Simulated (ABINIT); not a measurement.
Li2S:

```
S Li
1.0
     0.00000    2.84450    2.84450
     2.84450    0.00000    2.84450
     2.84450    2.84450    0.00000
S Li
1 2
Direct
  0.00000 0.00000 0.00000
  0.75000 0.75000 0.75000
  0.25000 0.25000 0.25000
```

Base run:

| Quantity | Value |
| --- | --- |
| Program | ABINIT 10.8.3 (patched build) |
| Functional | PBE |
| Potentials or basis | PseudoDojo NC SR PBE v0.4.1 standard |
| Cutoff | 816 eV |
| k mesh | 6 × 6 × 6 |
| Occupations | fermi-dirac, width 0.05 eV |
| Spin | no spin polarisation |

Its results: band gap on the k mesh 3.39 eV, indirect (least direct gap 4.29 eV).

**Question.** The run is repeated on the same cell with these changes: functional from PBE to PBE-EpsX; potentials or basis from PseudoDojo NC SR PBE v0.4.1 standard to SPMS NC PBE v1.0; cutoff from 816 eV to 707 eV. What comes out?

**Answer.** Band gap on the k mesh 5.12 eV, indirect (least direct gap 6.18 eV).

Caveats: exact exchange is summed on a coarse mesh, which widens gaps by tenths of an eV (some runs).

A k mesh can miss the band edges.

Wall time of the runs with 3 atoms in the input: PBE single point, 3.5 s; PBE-EpsX single point, 4 min. They ran on 4 MPI ranks of Arm Neoverse V2. Launch command: `mpirun --bind-to none -np 4 abinit run.abi > log 2>&1`. This isn't a like-for-like benchmark. The hosts were shared with other jobs.
